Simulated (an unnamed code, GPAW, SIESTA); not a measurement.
# ZrTiN2: 3 runs at one level of theory

```
Zr Ti N
1.0
     3.15874    0.00000    0.00000
     0.00000    3.15874    0.00000
     0.00000    0.00000    4.45966
Zr Ti N
1 1 2
Direct
  0.99415 0.00377 0.00921
  0.50149 0.49707 0.49908
  0.50685 0.50231 0.99477
  0.01507 0.99389 0.51393
```

The cell comes from a database or a generator and needn't be the stable form of this composition.

Atoms were shifted at random by some hundredths of an Å from the given cell, which wasn't relaxed again for these runs.

Alike in all runs: task single point; functional PBEsol; k mesh 8 × 8 × 6; occupations fermi-dirac, width 0.05 eV; no spin polarisation; no spin-orbit coupling. A missing gap at this level doesn't show that the real crystal is a metal. Pressure is positive in compression and, in plane waves, holds the error of the finite cutoff.

| program and potentials | plane-wave cutoff (eV) | notes | band gap (eV) | pressure (GPa) | largest force (eV/Å) | energy over the undisturbed cell (meV/atom) |
| --- | --- | --- | --- | --- | --- | --- |
| unnamed code, all-electron LAPW, scalar-relativistic | - | - | no gap | -9.71 | 0.698 | - |
| GPAW, PAW data sets generated for this functional | 800 | - | no gap | -10.84 | 0.696 | 11.71 |
| SIESTA, files PseudoDojo sr-pbesol-0.4.1-standard, DZP (energy shift 0.003 Ry; two zetas on semicore shells) | - | atomic basis | no gap | -6.14 | 0.730 | 12.04 |

Force on atom 1 (Zr), eV/Å:

| program and potentials | x | y | z |
| --- | --- | --- | --- |
| unnamed code, all-electron LAPW, scalar-relativistic | 0.644 | -0.180 | -0.201 |
| GPAW, PAW data sets generated for this functional | 0.637 | -0.180 | -0.213 |
| SIESTA, files PseudoDojo sr-pbesol-0.4.1-standard, DZP (energy shift 0.003 Ry; two zetas on semicore shells) | 0.687 | -0.182 | -0.169 |

None finds a gap. The pressure spans -10.84 (GPAW, PAW data sets generated for this functional) to -6.14 GPa (SIESTA, files PseudoDojo sr-pbesol-0.4.1-standard, DZP (energy shift 0.003 Ry; two zetas on semicore shells)), with all-electron results at -9.71. Rows in atomic bases carry the error of their basis and grid, which can be large.

The functional is the same throughout but for its coding, so the spread measures potentials, basis and numerics; runs on potential files found faulty are left out.

Wall-clock times with 4 atoms in the input: PBEsol single point in the unnamed code, 1.8 min on 2 threads of Arm Neoverse V2. The hosts were shared, and the unnamed code was a development build.
